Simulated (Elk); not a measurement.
# SmSb: Fourier components of the all-electron density

```
CELL_PARAMETERS angstrom
0.00000 3.16203 3.16203
3.16203 0.00000 3.16203
3.16203 3.16203 0.00000
ATOMIC_POSITIONS crystal
Sm 0.50000 0.50000 0.50000
Sb 0.00000 0.00000 0.00000
```

Atoms are numbered in the order listed.

Structure from Materials Project entry mp-2281 (possibly hypothetical), not relaxed further.

Semilocal functionals without a Hubbard term describe localised f shells poorly; where the shell is localised, the real material differs.

Runs of this kind can end on a higher state of the open shell or of the magnetic order, so this needn't be the ground state of the method.

Spin–orbit coupling is left out, though it moves levels of the heavy atoms by tenths of an eV or more.

Method: DFT, PBE, all-electron APW+lo, Dirac cores, scalar-relativistic bands in Elk 11.2.3 with local patches.

Sampling and basis: a Γ-centred 9×9×9 k mesh, Fermi–Dirac smearing of 0.0272 eV, R·Kmax = 8 on the mean sphere radius, lmax = 10, spin-polarised from start moments Sm1 up, ending with a cell moment of 5.45 μB; no run of a second program bears this one out, and levels, gaps and moments can depend on Elk's basis and start.

|F| is in electrons for the cell listed above (2 atoms), for atoms at rest (no thermal factor, no anomalous dispersion); h k l refer to that cell's reciprocal vectors, one member of each set of equal d and |F|.

| h k l | count | d (Å) | sin θ/λ (1/Å) | F modulus (e) |
| --- | --- | --- | --- | --- |
| 1 1 1 | 8 | 3.6512 | 0.137 | 9.89 |
| 0 1 1 | 6 | 3.1620 | 0.158 | 97.07 |
| 1 2 1 | 12 | 2.2359 | 0.224 | 88.41 |
| 0 1 2 | 24 | 1.9068 | 0.262 | 9.07 |
| 2 0 0 | 8 | 1.8256 | 0.274 | ? |
| 2 2 0 | 6 | 1.5810 | 0.316 | 77.75 |
| 3 1 1 | 24 | 1.4508 | 0.345 | 8.08 |
| 1 -1 -2 | 24 | 1.4141 | 0.354 | 73.71 |
| 2 3 3 | 24 | 1.2909 | 0.387 | ? |
| 3 1 3 | 24 | 1.2171 | 0.411 | 7.65 |
| 0 0 3 | 8 | 1.2171 | 0.411 | 7.58 |
| 0 2 -2 | 12 | 1.1179 | 0.447 | 64.94 |
| 4 1 2 | 48 | 1.0690 | 0.468 | 7.28 |
| 1 -3 0 | 24 | 1.0540 | 0.474 | 62.72 |
| 3 3 0 | 6 | 1.0540 | 0.474 | 62.82 |
| 4 1 3 | 24 | 0.9999 | 0.500 | 60.77 |
| 4 1 0 | 24 | 0.9644 | 0.518 | 7.02 |
| 4 2 0 | 24 | 0.9534 | 0.524 | 58.95 |
| 4 0 0 | 8 | 0.9128 | 0.548 | 57.28 |
| 0 3 4 | 24 | 0.8855 | 0.565 | ? |

(1) Fill in the row 2 0 0.

(2) Fill in the row 0 3 4.

(3) Fill in the row 2 3 3.

(4) What is F(000)?

Answers

(1) |F| = 82.29 e.

(2) |F| = 6.83 e.

(3) |F| = 70.34 e.

(4) The number of electrons in the cell, 113.

Cost: the Elk run behind this (2 atoms in its input) took 4.8 min of wall time on one thread (processor not recorded).
